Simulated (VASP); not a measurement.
## ThTi2O6 under changes of volume

One of the cells (13.118 Å³/atom); the others are scaled copies at fixed shape and fractional positions:

```
Th Ti O
1.0
     4.94352   -1.92466    0.00000
     4.94352    1.92466    0.00000
    -3.41640    0.00000    6.20414
Th Ti O
1 2 6
Cartesian
  0.0000 0.0000 0.0000
  -0.3087 0.0000 3.7566
  6.7794 0.0000 2.4475
  0.3449 0.0000 5.4783
  6.1257 0.0000 0.7259
  -2.0866 0.0000 4.2560
  8.5572 0.0000 1.9481
  4.9284 0.0000 3.6542
  1.5422 0.0000 2.5499
```

```yaml
Program: VASP 6.6.1
Functional: PBEsol
Potentials_or_basis: VASP PAW PBE potentials, release 64 (Th, Ti_sv, O)
Cutoff: 520 eV
k_mesh: 8 × 8 × 5
Occupations: fermi-dirac, width 0.05 eV
Spin: no spin polarisation
```

```tsv
volume (Å³/atom)	energy over the lowest point (meV/atom)	pressure (GPa)	gap on the mesh (eV)	largest force (eV/Å)
12.346	9.65	8.2	3.21	1.775
12.603	0.00	3.5	3.17	1.589
13.118	1.33	-4.5	3.07	1.343
13.375	10.97	-7.9	3.03	1.347
13.632	?	?	?	?
```

Question: What does the run at 13.632 Å³/atom give?

Answer: Energy over the lowest point 25.82 meV/atom; pressure -11.0 GPa; gap on the mesh 2.98 eV; largest force 1.349 eV/Å.

Worked out: A Birch-Murnaghan fit of order 2 (a polynomial in V^(-2/3)) to the other rows has its minimum at 12.83 Å³/atom with B0 = V·E''(V) = 201 GPa at fixed shape and positions, which overstates the stiffness. It gives 25.87 meV/atom at 13.632 Å³/atom, against the run's 25.82, and -dE/dV = -10.8 GPa, against -11.0. A straight line through the other rows of the gap, of slope -2.3 eV per unit of ln V, extrapolates to 2.98 eV, against the run's 2.98.

Energies are extrapolated to zero smearing.

Caveats: the PAW data sets were made with another functional, which shifts forces and pressure a little; spin-orbit coupling is left out, which moves the levels of the heavy elements; an odd mesh through Γ misses points on the zone boundary, where band edges often lie.

Run times: 5 timed runs behind this (PBEsol equation of state; inputs of 9 atoms) took 2.2 to 2.6 min of wall time each (median 2.4 min), on 4 MPI ranks of Intel Xeon 6975P-C (Granite Rapids). Launch command: `mpirun -np 4 vasp_std > vasp.out`. The hosts were shared, so the times are rough.
